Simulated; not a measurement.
**FeSi2: equation of state**

The task here is to estimate one member of a computed series from the others.

Computed with an electronic-structure code (DFT PBE, scalar-relativistic, unless a step's input says otherwise).

## The structure to begin with

Symmetry: P4/mmm, No. 123, tetragonal system. Conventional cell: a = 2.684 Å, b = 2.684 Å, c = 5.128 Å, α = 90.00°, β = 90.00°, γ = 90.00°. Fe (site symmetry 4/mmm) has 8 Si at 2.35 Å and 4 Fe at 2.68 Å as nearest neighbours. Si (site symmetry 4mm) has 4 Fe at 2.35 Å and 6 Si at 2.36 to 2.77 Å as nearest neighbours.

As a file:

```cif
data_structure
_symmetry_space_group_name_H-M 'P4/mmm'
_symmetry_Int_Tables_number 123
_cell_length_a 2.6840
_cell_length_b 2.6840
_cell_length_c 5.1280
_cell_angle_alpha 90.000
_cell_angle_beta 90.000
_cell_angle_gamma 90.000
_cell_volume 36.94
loop_
_atom_site_label
_atom_site_type_symbol
_atom_site_symmetry_multiplicity
_atom_site_Wyckoff_symbol
_atom_site_fract_x
_atom_site_fract_y
_atom_site_fract_z
_atom_site_occupancy
Fe1 Fe 1 a 0.00000 0.00000 0.00000 1
Si1 Si 2 h 0.50000 0.50000 0.27000 1
```

The file gives the conventional cell by its symmetry; the runs use the cell typed in the input.

Atoms are numbered in the order of the input: Fe1, Si2, Si3.

The first run:

input.yaml

```yaml
crystal:
  lattice:
    - [2.647725283, 0.0, 0.0]
    - [0.0, 2.647725283, 0.0]
    - [0.0, 0.0, 5.0586942069]
  atoms:
    - { symbol: Fe, position: [0.0, 0.0, 0.0], spin: 3.0 }
    - { symbol: Si, position: [0.5, 0.5, 0.27] }
    - { symbol: Si, position: [0.5, 0.5, 0.73] }
magnetization:
  spin_polarized: true
kpoints:
  mp_grid: { grid: [14, 14, 7] }
  band_path:
    path:
      - [0.0, 0.0, 0.0]
      - [0.0, 0.5, 0.0]
      - [0.5, 0.5, 0.0]
      - [0.0, 0.0, 0.0]
      - [0.0, 0.0, 0.5]
      - [0.0, 0.5, 0.5]
      - [0.5, 0.5, 0.5]
      - [0.0, 0.0, 0.5]
      - [0.0, 0.5, 0.0]
    npoints: 5
scf:
  occupations: { method: fermi_dirac, width: 0.08 }
hamiltonian:
  xc: pbe
  pseudopotentials: { kind: all_electron, lapw: { basis_error: 0.0005 } }
output:
  forces: true
  stress: true
  eigenvalues: true
```

Command:

```bash
$ dft run input.yaml --threads 1 --pin off --max-ram 6144MiB --backend cpu --events-out ev --progress --plain --runs-dir out
```

Among the steps run: Volume × 0.96, LAPW; Volume × 0.96, PAW; Volume × 0.96, crystal datasets; Volume × 0.99, LAPW; Volume × 0.99, PAW; Volume × 0.99, crystal datasets; Volume × 1.02, LAPW; Volume × 1.02, PAW; Volume × 1.02, crystal datasets; Volume × 1.06, LAPW; Volume × 1.06, PAW; Volume × 1.06, crystal datasets.

One of the session's tables, all rows but one given; the rest of the session is left out.

It belongs to the step «Fits». 

| method | volume (Å³/atom) | largest force (eV/Å) |
| --- | --- | --- |
| LAPW | 11.821 | 0.695 |
| LAPW | 12.191 | 0.521 |
| LAPW | 12.560 | 0.364 |
| LAPW | 13.053 | 0.178 |
| PAW | 11.821 | 0.695 |
| PAW | 12.191 | 0.521 |
| PAW | 12.560 | 0.365 |
| PAW | 13.053 | 0.179 |
| crystal datasets | 11.821 | ? |
| crystal datasets | 12.191 | 0.522 |
| crystal datasets | 12.560 | 0.364 |
| crystal datasets | 13.053 | 0.179 |

Q: Estimate the row for crystal datasets, 11.821 from the others.

**Answer.** largest force (eV/Å): 0.696. In the column «largest force (eV/Å)» it is the highest.

Caveats from the session: Warnings in the runs' records: seeded moment not kept, crystal datasets made, printed levels off.

Timing: 12 timed runs behind this (inputs of 3 atoms) took 21 s to 3 min of wall time each (median 53 s), on one thread of Arm Neoverse V1. The hosts were shared, and the program was a development build.
